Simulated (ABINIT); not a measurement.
Input of an ABINIT 10.8.3 (patched build) run:

The input run.abi:

```
ndtset 2

pp_dirpath "./"
pseudos "Ga.GGA_PBE-JTH.xml, Sc.GGA_PBE-JTH.xml"

acell 7.7384284803 7.7384284803 7.7384284803
rprim
     1.0000000000     0.0000000000     0.0000000000
     0.0000000000     1.0000000000     0.0000000000
     0.0000000000     0.0000000000     1.0000000000
ntypat 2
znucl 31 21
natom 4
typat 1 1 1 2
xred
     0.5000000000     0.5000000000     0.0000000000
     0.5000000000     0.0000000000     0.5000000000
     0.0000000000     0.5000000000     0.5000000000
     0.0000000000     0.0000000000     0.0000000000

ecut 17.0
pawecutdg 34.0

ixc 27

occopt 3
tsmear 0.05 eV

nstep 100

iomode 3
prtwf 0
prteig 0
prtebands 0
enunit 1
prtden1 1

kptopt1 1
ngkpt1 7 7 7
nshiftk1 1
shiftk1 0.0 0.0 0.0
nband1 30
tolvrs1 1.0e-9

iscf2 -2
getden2 1
nband2 34
nbdbuf2 2
tolwfr2 1.0e-12
kptopt2 -5
ndivsm2 6
prteig2 1
kptbounds2
     0.0000000000     0.0000000000     0.0000000000
     0.0000000000     0.5000000000     0.0000000000
     0.5000000000     0.5000000000     0.0000000000
     0.0000000000     0.0000000000     0.0000000000
     0.5000000000     0.5000000000     0.5000000000
     0.0000000000     0.5000000000     0.0000000000
```

Potentials or basis: JTH PAW PBE v2.0.

Launch:

```console
$ abinit run.abi > log 2>&1
```

Question: What does it give for the band gap on the k mesh?

Answer: None (metal or under the smearing width).

Question: What does it give for the pressure?

Answer: -0.1 GPa.

Levels at the corners of the path, in eV from the Fermi level:
```tsv
point	band 22	band 23	band 24	band 25	band 26	band 27	band 28	band 29
Γ	-3.15	-1.91	-1.91	-1.91	1.69	1.69	1.69	2.70
X	-1.61	-1.61	-1.32	-1.03	1.48	1.48	1.81	1.89
M	-6.44	-4.44	-0.39	-0.39	1.40	2.00	2.18	2.26
Γ	-3.15	-1.91	-1.91	-1.91	1.69	1.69	1.69	2.70
R	-5.54	-4.53	-3.13	-3.13	-3.13	2.12	2.49	2.49
X	-1.61	-1.61	-1.32	-1.03	1.48	1.48	1.81	1.89
```

Caveat: the PAW data sets were made with another functional, which shifts forces and pressure a little.

The HCTH407 band structure behind this (4 atoms in its input) took 1.7 min on one thread of Arm Neoverse V2. The host was shared with other jobs.
